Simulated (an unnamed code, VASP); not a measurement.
**YbH3: VASP beside the unnamed code**

```
Yb H
1.0
     0.00000    2.60497    2.60497
     2.60497    0.00000    2.60497
     2.60497    2.60497    0.00000
Yb H
1 3
Cartesian
  0.0000 0.0000 0.0000
  2.6050 2.6050 2.6050
  1.3025 1.3025 1.3025
  3.9075 3.9075 3.9075
```

The cell comes from a database or a generator and needn't be the stable form of this composition.

Alike in both runs: task single point; functional PBE; k mesh 9 × 9 × 9; occupations gaussian, width 0.05 eV; collinear spin.

|  | VASP | unnamed code |
| --- | --- | --- |
| version | VASP 6.6.1 | unnamed code |
| potentials or method | VASP PAW PBE potentials, release 64 (Yb, H) | unnamed-code PAW |
| plane-wave cutoff (eV) | 520 | 420 |
| valence electrons in the cell | 27 | 27 |

The unnamed code gave:

```
gap on the k mesh at the Fermi level (eV)                     : none
pressure (GPa)                                                : -5.4
net moment per atom (μB)                                      : 0.05
size of the moment on the site where the two differ most (μB) : 0.18
```

Problem. What did VASP give for the same quantities?

Solution. gap on the k mesh at the Fermi level (eV): none; pressure (GPa): -6.1; net moment per atom (μB): 0.05; size of the moment on the site where the two differ most (μB): 0.18.

Site moments also hang on the region over which each program counts them. A gap of «none» marks a metal or a gap that the smearing closes. With one functional, cell and mesh, what is left measures potentials, basis and numerics.

Caveats: spin-orbit coupling is left out, which moves the levels of the heavy elements; without U or exact exchange the f levels are misplaced, which can close gaps and shift moments and volumes. The state reached can hang on the start; a lower one may exist.

Time and hardware:

- unnamed code: 3.2 s of wall time on 2 threads of an Arm Neoverse V2, started by `dft run input.yaml --threads 2 --pin off --max-ram 5632MiB --backend cpu --events-out ev --progress --plain --runs-dir out`.

Each run was timed once on a host shared with other jobs, which can slow it. A time includes anything else that the run computed. The unnamed code was a development build. These times show the scale of the cost.
